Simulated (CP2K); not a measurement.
The system is TiRh.

```
CELL_PARAMETERS angstrom
2.98800 0.00000 0.00000
0.00000 2.98800 0.00000
0.00000 0.00000 3.35000
ATOMIC_POSITIONS crystal
Rh 0.00000 0.00000 0.00000
Ti 0.50000 0.50000 0.50000
```

Base run:

| Property | Result |
| --- | --- |
| Program | CP2K 2026.2 |
| Functional | vdW-DF2 |
| Potentials or basis | POTENTIAL_UZH Rh GTH-PBE-q17, Ti GTH-PBE-q12; TZVP-MOLOPT-PBE-GTH basis |
| Density cutoff | 9184 eV |
| k mesh | 9 × 9 × 8 |
| Occupations | fermi-dirac, width 0.05 eV |
| Spin | no spin polarisation |

Its results: band gap on the k mesh none (metal or under the smearing width); pressure 13.2 GPa.

**Question.** After a change of settings the same cell gave: band gap on the k mesh none (metal or under the smearing width); pressure -2.6 GPa. Which change was it?
A. functional from vdW-DF2 to PBEsol
B. functional from vdW-DF2 to OLYP
C. functional from vdW-DF2 to revPBE
D. functional from vdW-DF2 to r2SCAN

**Answer.** D.

Caveats: the potentials were made for another functional, which shifts forces and pressure; the basis of atomic orbitals isn't converged, which shifts pressures, moduli and gaps.

Runs at the PBE level aren't shown here.

Run times: 6 timed runs behind this (inputs of 2 atoms) took 1.7 to 3.7 min of wall time each (median 1.7 min), on one thread of Arm Neoverse V2. Among them: OLYP single point, 1.7 min; vdW-DF2 single point, 1.7 min; revPBE single point, 1.8 min; r2SCAN band structure, 3.7 min. Each time covers all that its run computed. The hosts were shared with other jobs, which can slow a run.
